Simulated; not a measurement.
The system is TiNi.

```
Ni Ti
1.0
     2.98807    0.00000    0.00000
     0.00000    2.98807    0.00000
     0.00000    0.00000    2.98807
Ni Ti
1 1
Direct
  0.00000 0.00000 0.00000
  0.50000 0.50000 0.50000
```

The cell comes from a database or a generator and needn't be the stable form of this composition.

- Program: an electronic-structure code
- Task: relaxation of cell and atoms
- Functional: BLYP
- Potentials or basis: all-electron LAPW, scalar-relativistic
- Basis error allowed: 0.001 eV/atom
- k mesh: 7 × 7 × 7
- Occupations: fermi-dirac, width 0.05 eV
- Spin: collinear spin, ferromagnetic start
- Starting moments: [1.0, 1.0] μB

At the start: volume 13.34 Å³/atom.

**Question.** How do energy, volume and symmetry change on relaxing?

**Answer.** Over 4 steps the energy falls by 20.6 meV/atom and the volume is 14.10 Å³/atom (+5.7 %); space group Pm-3m (No. 221, to 0.05 Å); moment 0.00 μB per cell.

Step by step:
| step | energy change (eV) | largest force (eV/Å) | volume (Å³) |
| --- | --- | --- | --- |
| 1 | 0.0000 | 0.0000 | 26.68 |
| 2 | -0.0412 | 0.0000 | 28.12 |
| 3 | -0.0413 | 0.0000 | 28.19 |
| 4 | -0.0413 | 0.0000 | 28.19 |

Final structure:
```cif
data_structure
_symmetry_space_group_name_H-M 'P 1'
_symmetry_Int_Tables_number 1
_cell_length_a 3.0436
_cell_length_b 3.0436
_cell_length_c 3.0436
_cell_angle_alpha 90.000
_cell_angle_beta 90.000
_cell_angle_gamma 90.000
_cell_volume 28.19
loop_
_atom_site_label
_atom_site_type_symbol
_atom_site_fract_x
_atom_site_fract_y
_atom_site_fract_z
_atom_site_occupancy
Ni1 Ni 0.00000 0.00000 0.00000 1
Ti1 Ti 0.50000 0.50000 0.50000 1
```

Caveat: the k mesh is thin for a metal, which can move the energy by tens of meV per atom; the starting moments weren't kept.

Timing: the BLYP cell relaxation behind this (2 atoms in its input) took 26 s on 2 threads of Arm Neoverse V1, with a peak memory of 0.38 GiB. The command was `dft run input.yaml --threads 2 --pin off --max-ram 6144MiB --backend cpu --events-out ev --progress --plain --runs-dir out`. The host was shared with other jobs. The program was a development build.
